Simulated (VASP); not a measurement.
# Find the fault: Sn, phonon-limited transport

Sn, Fd-3m (no. 227), 2 atoms in the cell. PBE, Boltzmann transport, phonon-limited lifetimes; PAW potentials Sn_d (PBE set).

The run ends normally, but its results are wrong: conductivity at 300 K 1.331e4 in place of 1.1e5 S/m.

The input:

INCAR.step1:
```
SYSTEM = Sn
PREC = Accurate
ENCUT = 320
EDIFF = 1E-8
LREAL = .False.
LASPH = .True.
LWAVE = .False.
LCHARG = .False.
ALGO = Normal
NELM = 100
ISMEAR = 1
SIGMA = 0.1
GGA = PE
IBRION = 2
ISIF = 3
NSW = 60
EDIFFG = -0.001
```

INCAR.step2:
```
SYSTEM = Sn
PREC = Accurate
ENCUT = 320
EDIFF = 1E-6
LREAL = .False.
LASPH = .True.
LWAVE = .False.
LCHARG = .False.
ALGO = Normal
NELM = 100
ISMEAR = 1
SIGMA = 0.1
GGA = PE
IBRION = 6
NFREE = 2
POTIM = 0.015
NSW = 1
ELPH_POT_GENERATE = .True.
ELPH_POT_LATTICE = 0.0000000000 3.3161686059 3.3161686059 3.3161686059 0.0000000000 3.3161686059 3.3161686059 3.3161686059 0.0000000000
KPAR = 4
```

INCAR.step3:
```
SYSTEM = Sn
PREC = Accurate
ENCUT = 320
EDIFF = 1E-8
LREAL = .False.
LASPH = .True.
LWAVE = .False.
LCHARG = .False.
ALGO = Normal
NELM = 100
ISMEAR = 1
SIGMA = 0.1
GGA = PE
ELPH_MODE = TRANSPORT
ELPH_IGNORE_IMAG_PHONONS = .True.
ELPH_SCATTERING_APPROX = SERTA
ELPH_ISMEAR = -24
KPAR = 8
ELPH_SELFEN_CARRIER_DEN = 0.0
ELPH_SELFEN_TEMPS = 100 200 300 400
TRANSPORT_NEDOS = 51
ELPH_NBANDS = 25
ELPH_SELFEN_DELTA = 0.5
ELPH_SELFEN_IMAG_SKIP = .False.
```

KPOINTS.step1:
```
k-points
0
Gamma
  12 12 12
```

KPOINTS.step2:
```
Automatic mesh
0
Gamma
  3 3 3
  0 0 0
```

KPOINTS.step3:
```
k-points
0
Gamma
  9 9 9
```

KPOINTS_ELPH:
```
Automatic mesh
0
Gamma
  8 8 8
  0 0 0
```

POSCAR.step1:
```
Sn
1.0
    0.0000000000      3.2333428000      3.2333428000
    3.2333428000      0.0000000000      3.2333428000
    3.2333428000      3.2333428000      0.0000000000
Sn
2
Direct
    0.7500000000      0.7500000000      0.7500000000
    0.5000000000      0.5000000000      0.5000000000
```

POSCAR.step2:
```
Sn
 1.0000000000000000
     0.0000000000000000    6.6323372117391841    6.6323372117391841
     6.6323372117391841    0.0000000000000000    6.6323372117391841
     6.6323372117391841    6.6323372117391841    0.0000000000000000
 Sn
  16
Direct
  0.3750000000000000  0.3750000000000000  0.3750000000000000
  0.3749999999999998  0.3749999999999998  0.8750000000000002
  0.3750000000000000  0.8750000000000001  0.3750000000000000
  0.3749999999999998  0.8749999999999998  0.8750000000000002
  0.8750000000000001  0.3750000000000000  0.3750000000000000
  0.8749999999999998  0.3749999999999998  0.8750000000000002
  0.8750000000000002  0.8750000000000002  0.3749999999999999
  0.8749999999999998  0.8749999999999998  0.8750000000000002
  0.2500000000000000  0.2500000000000000  0.2500000000000000
  0.2500000000000000  0.2500000000000000  0.7500000000000000
  0.2500000000000000  0.7500000000000000  0.2500000000000000
  0.2500000000000000  0.7500000000000000  0.7500000000000000
  0.7500000000000000  0.2500000000000000  0.2500000000000000
  0.7500000000000000  0.2500000000000000  0.7500000000000000
  0.7500000000000000  0.7500000000000000  0.2500000000000000
  0.7500000000000000  0.7500000000000000  0.7500000000000000
```

Commands (each step's output is kept before the next begins):
```
cat potpaw_PBE.64/Sn_d/POTCAR > POTCAR
cp INCAR.step1 INCAR
cp KPOINTS.step1 KPOINTS
cp POSCAR.step1 POSCAR
mpirun -np 8 vasp_std > vasp.out
cp CONTCAR POSCAR
cp INCAR.step2 INCAR
cp KPOINTS.step2 KPOINTS
cp POSCAR.step2 POSCAR
mpirun -np 8 vasp_std > vasp.out
cp CONTCAR_ELPH POSCAR
cp INCAR.step3 INCAR
cp KPOINTS.step3 KPOINTS
mpirun -np 8 vasp_std > vasp.out
```

## Answer

Cause: broadening far too wide.

Changes that mend it:
```
(step 3)
- ELPH_SELFEN_DELTA = 0.5
- ELPH_SELFEN_IMAG_SKIP = False
```

The working inputs serve as the yardstick here. Their own meshes and cutoffs needn't be converged.

Time and hardware: 3 timed runs behind this (inputs of 2 atoms) took 5.5 min to 3.7 h of wall time each, on 8 MPI ranks of Intel Xeon 6975P-C (Granite Rapids). Of these: PBE relaxation, 3.7 h. The hosts were shared with other jobs.
